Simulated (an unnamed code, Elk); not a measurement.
# Core-level binding energy of Pt in CuPt

```yaml
crystal:
  lattice:
    - [1.36230, 0.78652, 4.24445]
    - [-1.36230, 0.78652, 4.24445]
    - [0.00000, -1.57305, 4.24445]
  atoms:
    - { symbol: Cu, position: [0.00000, 0.00000, 0.00000] }
    - { symbol: Pt, position: [0.50000, 0.50000, 0.50000] }
```

The cell is Materials Project entry mp-644311, used as a structure alone.

All numbers are PBE results (scalar-relativistic) from Elk 11.2.3 (with local patches), with a Γ-centred 11×11×11 k mesh, Fermi–Dirac smearing of 0.082 eV, R·Kmax = 7, lmax = 8, sphere radii Cu 2.09, Pt 2.44 bohr, no spin polarisation. Methods: all-electron APW+lo with Dirac cores.

Spin–orbit coupling is left out of the bands (the Dirac cores keep it), which matters for the heavy atoms. Elk's basis wasn't converged run by run.

Part or all of an electron is taken from a core state of atom 2 (Pt) and put into the lowest empty bands, so the cell stays neutral. The hole repeats at 2.7 Å and is shared by both spins, which makes its energy higher than that of a spin-polarised hole, most of all for deep s shells.

PAW puts the pressure of this cell at 5.58 GPa.

```
         hole  ground-state level below the Fermi level (eV)  ΔE per electron (eV)  level below the new Fermi level (eV)  valence charge drawn into the sphere (e)
0.50 in 2p3/2                                       11441.94              11497.49                              11554.52                                         ?
1.00 in 2p3/2                                       11441.94              11553.86                              11667.89                                     1.067
1.00 in 2p1/2                                       13171.22              13305.61                              13442.30                                     1.067
```

Problem. What belongs in the row "0.50 in 2p3/2", column "valence charge drawn into the sphere (e)"?

Solution. 0.554.

Problem. Which two entries should agree by Slater's transition-state argument, and do they?

Solution. The level at half a hole and the energy of the whole hole: 11554.52 against 11553.86 eV, a difference of 0.66 eV. The whole hole costs 111.9 eV more than the depth of the ground-state level.

Problem. What spin–orbit splitting do the two whole holes give?

Solution. 1751.75 eV, against 1729.28 eV between the ground-state levels.

Problem. What does the unnamed code give on PAW files with a hole dataset, in the same cell and mesh (cutoff 420 eV, files made under PBE, valence with spin)?

Solution. 4f 72.02 eV, 4d 308.95 eV, 3d 2140.61 eV, 2p 12130.91 eV. For p, d and f shells these are weighted means of the spin–orbit lines, which lie above the line of higher j. The two programs treat the hole's spin and the core's relativity in different ways, so their absolute values needn't agree.

Problem. Replace the atom by Au (the equivalent core). How alike is the screening?

Solution. The sphere gains 1.065 e over the ground state, against 1.067 e of valence charge with the whole hole.

Wall-clock times with 2 atoms in the input: unnamed code (2 runs), 20 to 41 s each. They ran on one thread of Intel Xeon Platinum 8375C (Ice Lake). Each time covers all that its run computed. The hosts were shared, and the unnamed code was a development build.
